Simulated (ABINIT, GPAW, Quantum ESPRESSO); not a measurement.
# One calculation of ScRu3, 3 ways

```
CELL_PARAMETERS angstrom
3.93844 0.00000 0.00000
0.00000 3.93844 0.00000
0.00000 0.00000 3.93844
ATOMIC_POSITIONS crystal
Ru 0.50357 0.49425 0.99995
Ru 0.50100 0.00221 0.50060
Ru 0.99315 0.49689 0.48667
Sc 0.99950 0.00144 0.00776
```

The cell comes from a database or a generator and needn't be the stable form of this composition.

Atoms were shifted at random by some hundredths of an Å from the given cell, which wasn't relaxed again for these runs.

Alike in all runs: task single point; functional PBE; k mesh 7 × 7 × 7; occupations fermi-dirac, width 0.05 eV; no spin polarisation; no spin-orbit coupling. Pressure is positive in compression and, in plane waves, holds the error of the finite cutoff.

```json
{"program and potentials": "Quantum ESPRESSO, SSSP 1.3 efficiency PBE", "plane-wave cutoff (eV)": "816", "notes": "-", "pressure (GPa)": "-1.47", "largest force (eV/Å)": "0.580", "energy over the undisturbed cell (meV/atom)": "5.99"}
{"program and potentials": "GPAW, GPAW PAW data sets (gpaw-data 1.2.1)", "plane-wave cutoff (eV)": "600", "notes": "-", "pressure (GPa)": "-1.81", "largest force (eV/Å)": "0.579", "energy over the undisturbed cell (meV/atom)": "-"}
{"program and potentials": "ABINIT, JTH PAW PBE v2.0", "plane-wave cutoff (eV)": "408", "notes": "-", "pressure (GPa)": "-1.54", "largest force (eV/Å)": "0.574", "energy over the undisturbed cell (meV/atom)": "5.83"}
```

Force on atom 4 (Sc), eV/Å:

```tsv
program and potentials	x	y	z
Quantum ESPRESSO, SSSP 1.3 efficiency PBE	0.144	-0.236	-0.510
GPAW, GPAW PAW data sets (gpaw-data 1.2.1)	0.144	-0.236	-0.509
ABINIT, JTH PAW PBE v2.0	0.142	-0.232	-0.505
```

The pressure spans -1.81 (GPAW, GPAW PAW data sets (gpaw-data 1.2.1)) to -1.47 GPa (Quantum ESPRESSO, SSSP 1.3 efficiency PBE).

Differences between rows come from potentials, basis sets and numerical settings, since the functional is the same but for its coding. Runs on potential files found faulty are left out.

Wall times with 4 atoms in the input: PBE single point in Quantum ESPRESSO, 3 min on one thread of Intel Xeon 6975P-C (Granite Rapids). The times give a sense of scale. The hosts were shared with other jobs. Quantum ESPRESSO was version 7.5.
